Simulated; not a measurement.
antiperovskite-structured La3InN

**What was measured.** A cell as deposited of cubic La3InN (space group Pm-3m), temperature not stated, from the Crystallography Open Database (2003), has a = 5.128 Å and 26.96 Å³/atom.

Level of theory: DFT, HSE06, scalar-relativistic, no spin polarisation; plane waves to 420 eV with PAW datasets, Γ-centred 4×4×4 mesh, 0.05 eV Gaussian smearing. The datasets are the program's generated set soft_2.

Space group Pm-3m (No. 221). a = 5.138 Å, b = 5.138 Å, c = 5.138 Å, α = 90.00°, β = 90.00°, γ = 90.00°
| atom | site | symmetry | x | y | z |
| --- | --- | --- | --- | --- | --- |
| La | 3c | 4/mm.m | 0.0000 | 0.5000 | 0.5000 |
| In | 1a | m-3m | 0.0000 | 0.0000 | 0.0000 |
| N | 1b | m-3m | 0.5000 | 0.5000 | 0.5000 |

The start was a prototype's sites filled with these elements; the Crystallography Open Database holds the compound in this structure.

The cell above was scaled in volume, its shape and atoms being fixed by the lattice's symmetry. Energies are counted from the cell above.

The volume is at zero pressure for this level.

```json
{"V (Å³/atom)": "26.04", "ΔE (meV/atom)": "10.0", "P (GPa)": "2.9"}
{"V (Å³/atom)": "26.58", "ΔE (meV/atom)": "?", "P (GPa)": "?"}
{"V (Å³/atom)": "27.12", "ΔE (meV/atom)": "0.0", "P (GPa)": "0.0"}
{"V (Å³/atom)": "27.66", "ΔE (meV/atom)": "2.2", "P (GPa)": "-1.3"}
{"V (Å³/atom)": "28.21", "ΔE (meV/atom)": "8.9", "P (GPa)": "-2.6"}
```

(1) Fill in the withheld row.

(2) Can a bulk modulus be trusted from these points?

Answers:

(1) ΔE (meV/atom): 2.6, P (GPa): 1.4.

(2) No. The energies are smooth (scatter 0.02 meV/atom), but the fit's B0′ of 1.4 is out of the usual range: the curve is too flat or too lopsided over this range, or mesh noise enters, and a third-order form can't fix it.

**Against experiment.** HSE06 gives 5.138 Å and 27.12 Å³/atom, +0.6 % in volume (+0.2 % in length) from the database's cell. Agreement this close is partly luck: the calculation is for a static lattice, the crystal has zero-point motion and thermal expansion.

No spin–orbit coupling, a notable omission for heavy elements. The cell is a metal with an odd number of electrons, and spin polarisation wasn't tried. Pressures of hybrids are less tightly converged. For a metal under a hybrid functional this mesh is coarse.

Run times: 5 of the runs behind this (HSE06 single point; inputs of 5 atoms) needed 42 s to 6 min of wall time each (median 43 s), on 4 threads of Arm Neoverse V1. Launch command: `dft run input.yaml --threads 4 --pin off --max-ram 8192MiB --backend cpu --events-out ev --progress --plain --runs-dir out`. The hosts were shared with other jobs. The program was a development build.
